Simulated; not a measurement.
**PbF2 with Ag replacing Pb — gradients around a point defect**

Defect: Ag replacing Pb, cell charge -1, 24 atoms; a supercell of PbF2 (fluorite type, Fm-3m) built from a computed structure from the Materials Project (it need not be an observed phase), with the ions relaxed around the defect (PBE).

Space group Fm-3m (No. 225); a = 11.8318 Å.

| site | Wyckoff | site symmetry | x | y | z |
| --- | --- | --- | --- | --- | --- |
| Ag | 4a | m-3m | 0.0000 | 0.0000 | 0.0000 |
| Pb2 | 24d | m.mm | 0.2500 | 0.2500 | 0.0000 |
| Pb8 | 4b | m-3m | 0.5000 | 0.5000 | 0.5000 |
| F9 | 32f | .3m | 0.3765 | 0.3765 | 0.3765 |
| F12 | 32f | .3m | 0.8717 | 0.6283 | 0.6283 |

One atom of each set is listed; the run and its k-mesh use a cell of 24 atoms with edges of 8.37, 8.37, 8.37 Å.

Level of theory: DFT, PBE, plane waves and PAW, scalar-relativistic, 420 eV cutoff, Γ-centred 3×3×3 k-points, Fermi–Dirac smearing 0.01 eV, cell charge -1.

V_zz is the principal component of the electric field gradient with the largest magnitude, and η = (V_xx − V_yy)/V_zz.

Q: List the sites by distance from the defect with their parameters.

A: The run is not spin-polarised.

```
site  atoms alike  distance (Å)  V_zz (10²¹ V/m²)     η
  Ag            1          0.00              0.00     –
 F12            8          2.63             -0.60  0.00
 Pb2            6          4.18              5.02  0.10
  F9            8          4.91             0.024  0.00
 Pb8            1          5.92              0.00     –
```

In the pure host every site is cubic and has no gradient, so all of these come from the defect and its images; values under about 0.05 can also be noise of the relaxation.

The impurity has 8 F at 2.63 Å.

The defect repeats with the cell of 24 atoms, so it feels its images. Pb2, F9 and Pb8 lie about as near to a second image as to the first, so V_zz and η there (zeros too) aren't those beside a lone defect. The relaxation keeps the site symmetry m-3m of the start, so the impurity can't leave its site; a start off the site could end lower. A uniform background compensates the cell's charge. Spin–orbit coupling is left out, which by the program's warning shifts gradients at and beside heavy atoms such as Pb by some per cent, and by up to a factor of two.

Time and hardware: the run behind this (24 atoms in its input) took 59 s (wall time) on one thread of Arm Neoverse V1. Launch command: `dft run input.yaml --threads 1 --pin off --max-ram 3072MiB --backend cpu --events-out ev --progress --plain --runs-dir out`. The machine was shared with other jobs. The program was a development build.
